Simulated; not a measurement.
Input and command of a plane-wave DFT calculation:

```yaml
crystal:
  lattice:
    - [0.0278633198, 2.9800342081, 2.9800342081]
    - [2.9800342081, 0.0278633198, 2.9800342081]
    - [3.0078975279, 3.0078975279, 0.0]
  atoms:
    - { symbol: In, position: [0.0, 0.0, 0.0] }
    - { symbol: P, position: [0.75, 0.75, 0.75] }
basis:
  ecutwfc: 420
kpoints:
  mp_grid: { grid: [10, 10, 10] }
hamiltonian:
  xc: pbe
scf:
  occupations: { method: gaussian, width: 0.05 }
output:
  forces: true
  stress: true
  eigenvalues: true
```

```bash
dft run input.yaml --threads 1 --pin off --max-ram 2560MiB --backend cpu --events-out ev --progress --plain --runs-dir out
```

Processor: Intel(R) Xeon(R) 6975P-C (Granite Rapids), 1 thread, on a host shared with other jobs.

Question: Estimate time, memory and problem size.

Answer: About 5.6 s on 1 thread of Intel(R) Xeon(R) 6975P-C (Granite Rapids), with other jobs on the host, peak memory 0.47 GiB. It solves 13 bands at 171 k points (the mesh reduced by the symmetry that the task leaves, which can be less than the crystal's) with about 1005 plane waves, in 6 SCF iterations.
